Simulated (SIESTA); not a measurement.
The system is SnSb (Stistaite).

```xyz
2
Lattice="2.1534 1.2433 3.5737 -2.1534 1.2433 3.5737 0.0000 -2.4865 3.5737" Properties=species:S:1:pos:R:3 pbc="T T T"
Sb    0.0000    0.0000    5.3606
Sn    0.0000    0.0000    0.0000
```

Base run:

```yaml
Program: SIESTA 5.4.2
Functional: RPBE
Potentials_or_basis: PseudoDojo 0.4 standard (PBE files)
Basis: DZP (energy shift 0.002 Ry)
Grid_cutoff: 500 Ry
Energy_shift: 0.002 Ry
k_mesh: 8 × 8 × 8
Occupations: fermi-dirac, width 0.05 eV
Spin: no spin polarisation
```

Its results: band gap on the k mesh none (metal or under the smearing width); pressure 4.6 GPa.

Task: The run is repeated on the same cell with these changes: functional from RPBE to LDA; potentials or basis from PseudoDojo 0.4 standard (PBE files) to PseudoDojo 0.4 standard (LDA files). What comes out?

Result: Band gap on the k mesh none (metal or under the smearing width); pressure -0.9 GPa.

Caveats: semicore shells carry a single zeta, which can move pressures by several GPa and volumes by a few percent; spin-orbit coupling is left out, which moves the levels of the heavy elements; the basis of atomic orbitals isn't converged, which shifts pressures, moduli and gaps; the potentials were made for another functional, which shifts forces and pressure (some runs).

Wall-clock times with 2 atoms in the input: LDA band structure, 39 s; RPBE band structure, 42 s. They ran on one thread of Arm Neoverse V1. The times give a sense of scale, and aren't a controlled comparison. The hosts were shared with other jobs, which can slow a run.
